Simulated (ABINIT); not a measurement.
Crystal: BaC2.

```
Ba C
1.0
    -2.20352    2.20352    3.63449
     2.20352   -2.20352    3.63449
     2.20352    2.20352   -3.63449
Ba C
1 2
Direct
  0.00000 0.00000 0.00000
  0.41299 0.41299 0.00000
  0.58701 0.58701 0.00000
```

The cell comes from a database or a generator and needn't be the stable form of this composition.

```yaml
Program: ABINIT 10.8.3 (patched build)
Task: relaxation of cell and atoms
Functional: PBEsol
Potentials_or_basis: PseudoDojo NC SR PBEsol v0.4.1 standard
Cutoff: 1116 eV
k_mesh: 6 × 6 × 6
Occupations: fermi-dirac, width 0.05 eV
Spin: no spin polarisation
```

At the start: pressure -1.9 GPa; volume 23.53 Å³/atom.

Problem. How do energy, volume and symmetry change on relaxing?

Solution. Over 9 steps the energy falls by 7.5 meV/atom and the volume is 22.38 Å³/atom (-4.9 %); space group I4/mmm (No. 139, to 0.05 Å).

Step by step:
```tsv
step	energy change (eV)	largest force (eV/Å)	pressure (GPa)	volume (Å³)
1	0.0000	0.0823	-1.93	70.59
2	-0.0048	0.1129	-1.68	70.17
3	-0.0213	0.2730	-0.03	66.94
4	-0.0219	0.0984	0.13	67.19
5	-0.0221	0.0129	-0.02	67.25
6	-0.0222	0.0483	-0.05	67.22
7	-0.0224	0.0620	-0.06	67.16
8	-0.0224	0.0245	-0.02	67.14
9	-0.0224	0.0022	0.00	67.14
```

Final structure:
```cif
data_structure
_symmetry_space_group_name_H-M 'P 1'
_symmetry_Int_Tables_number 1
_cell_length_a 4.7176
_cell_length_b 4.7176
_cell_length_c 4.7176
_cell_angle_alpha 125.472
_cell_angle_beta 125.472
_cell_angle_gamma 80.758
_cell_volume 67.14
loop_
_atom_site_label
_atom_site_type_symbol
_atom_site_fract_x
_atom_site_fract_y
_atom_site_fract_z
_atom_site_occupancy
Ba1 Ba 0.00000 0.00000 0.00000 1
C1 C 0.41207 0.41207 0.00000 1
C2 C 0.58793 0.58793 0.00000 1
```

Caveat: this set's barium file shifts pressures by 1 GPa against other sets; this release of the barium file is off.

The PBEsol cell relaxation behind this (3 atoms in its input) took 4 min of wall time on 4 MPI ranks of Arm Neoverse V2. Command: `mpirun --bind-to none -np 4 abinit run.abi > log 2>&1`. The host was shared with other jobs.
